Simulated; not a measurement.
**BP (F-43m), ideal shear of a crystal plane**

Level of theory: DFT PBE, scalar-relativistic, plane waves, PAW. The runs took a 420 eV cutoff, a Γ-centred 10×10×2 mesh and Gaussian smearing (0.05 eV). No spin polarisation. Energies are free energies at this smearing, counted from the undisturbed cell; pressure is positive in compression.

Zero of the scan (as given, not relaxed at this level; it stands at 1.1 GPa):

```
CELL_PARAMETERS angstrom
2.26900 -2.26900 0.00000
2.26900 0.00000 -2.26900
9.07600 9.07600 9.07600
ATOMIC_POSITIONS crystal
B 0.66667 0.66667 0.06247
B 0.00000 0.00000 0.89580
B 0.33333 0.33333 0.22913
B 0.66667 0.66667 0.56247
B 0.00000 0.00000 0.39580
B 0.33333 0.33333 0.72913
P 0.66667 0.66667 0.43747
P 0.00000 0.00000 0.27080
P 0.33333 0.33333 0.60413
P 0.66667 0.66667 0.93747
P 0.00000 0.00000 0.77080
P 0.33333 0.33333 0.10413
```

The cut lies on the cell's a–b face, a (1 -1 1) plane (indices in the standard cell, whose axes needn't be the Cartesian ones shown) of area 8.92 Å², between layers 1.97 Å apart. Vector c is tilted by f times 1·a + 0·b (length 3.209 Å) with the atoms' Cartesian places fixed: one unrelaxed fault a cell. The traction is dγ/du, the slope of γ against the slip u in Å. Some rows repeat others by symmetry and weren't run.

| f | γ (mJ/m²) | traction (GPa) |
| --- | --- | --- |
| 0.0000 | 0 | 0.0 |
| 0.1000 | 251 | 15.6 |
| 0.2000 | 991 | 30.0 |
| 0.3000 | 2108 | 37.8 |
| 0.4000 | 3200 | 27.0 |
| 0.5000 | 3646 | 0.0 |
| 0.6000 | 3200 | -27.0 |
| 0.7000 | 2108 | -37.8 |
| 0.8000 | 991 | -30.0 |
| 0.9000 | 251 | -15.6 |

Read off the first barrier and the stress needed to climb it, and compare with Frenkel's sinusoid.

The first sampled maximum lies at f = 0.500, a slip of 1.60 Å, with γ ≈ 3646 mJ/m², which stands in for the unstable fault energy γ_us, and the steepest sampled slope before it is 37.8 GPa. A sinusoid γ = γ_us sin²(πu/λ) with its maximum there has λ = 3.21 Å and a largest slope πγ_us/λ = 35.7 GPa (1 mJ/m² per Å = 0.01 GPa). The stand-in is too high: the stress and forces give a traction of 11.1 GPa across the line at this point, so it is no saddle, and slip that bends off the line crosses lower.

Is there a metastable fault on this line?

Apart from points where γ returns to about zero, no local minimum shows among the samples, so at this sampling the line offers no fault for a dislocation to split on; a fault can still lie off the line.

The cut is rigid; relaxing the faces lowers these energies and usually the stresses. The start isn't at rest at this level: it stands under 1.1 GPa with forces up to 0.00 eV/Å, so these aren't the figures of the relaxed crystal.

The gap closes along the scan, which can put kinks into the curve.